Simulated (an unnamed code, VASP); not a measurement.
# One calculation of Ni, two programs

Contents of INCAR:

```
PREC = Accurate
ENCUT = 520
EDIFF = 1E-7
ISMEAR = 0
SIGMA = 0.05
LREAL = F
LASPH = T
NELM = 80
ALGO = Normal
ISIF = 2
LWAVE = F
LCHARG = T
LELF = T
LVHAR = T
NBANDS = 11
```

File KPOINTS:

```
regular mesh
0
Gamma
  22 22 22
```

Contents of POSCAR:

```
Ni
1.0
    0.0000000000      1.7123229041      1.7123229041
    1.7123229041      0.0000000000      1.7123229041
    1.7123229041      1.7123229041      0.0000000000
Ni
1
Direct
    0.0000000000      0.0000000000      0.0000000000
```

Input for the unnamed code:

```yaml
crystal:
  lattice:
    - [0.0, 1.7123229041, 1.7123229041]
    - [1.7123229041, 0.0, 1.7123229041]
    - [1.7123229041, 1.7123229041, 0.0]
  atoms:
    - { symbol: Ni, position: [0.0, 0.0, 0.0] }
basis:
  ecutwfc: 420
  ecutrho_ratio: 4
kpoints:
  mp_grid: { grid: [22, 22, 22] }
hamiltonian:
  xc: lda
scf:
  occupations: { method: gaussian, width: 0.05 }
output:
  forces: true
  stress: true
  eigenvalues: true
```

Alike in both runs: task single point; functional LDA; k mesh 22 × 22 × 22; occupations gaussian, width 0.05 eV; no spin polarisation.

|  | VASP | unnamed code |
| --- | --- | --- |
| version | VASP 6.6.1 | unnamed code |
| potentials or method | VASP PAW LDA potentials, release 64 (Ni) | scalar-relativistic, plane waves, PAW |
| plane-wave cutoff (eV) | 520 | 420 |
| valence electrons in the cell | 10 | 18 |

VASP gave:

- gap on the k mesh at the Fermi level (eV): none
- pressure (GPa): -1.6

Task: What did the unnamed code give for the same quantities?

Result: gap on the k mesh at the Fermi level (eV): none; pressure (GPa): -1.5.

A gap of «none» marks a metal or a gap that the smearing closes. The two sets of potentials don't hold the same shells in valence.

Caveats: the run has no spin polarisation. Spin polarisation is off, so any magnetic state and its effect on volume and gap are missing.

Time and hardware:

- unnamed code: 2.9 s of wall time on 1 thread of an AMD EPYC 7R43 (Zen 3), started by `dft run input.yaml --threads 1 --pin off --max-ram 2560MiB --backend cpu --events-out ev --progress --plain --runs-dir out`.

Each time is that of a single run on a shared host, so it is rough. A run may also have computed things that aren't shown. The unnamed code was a development build.
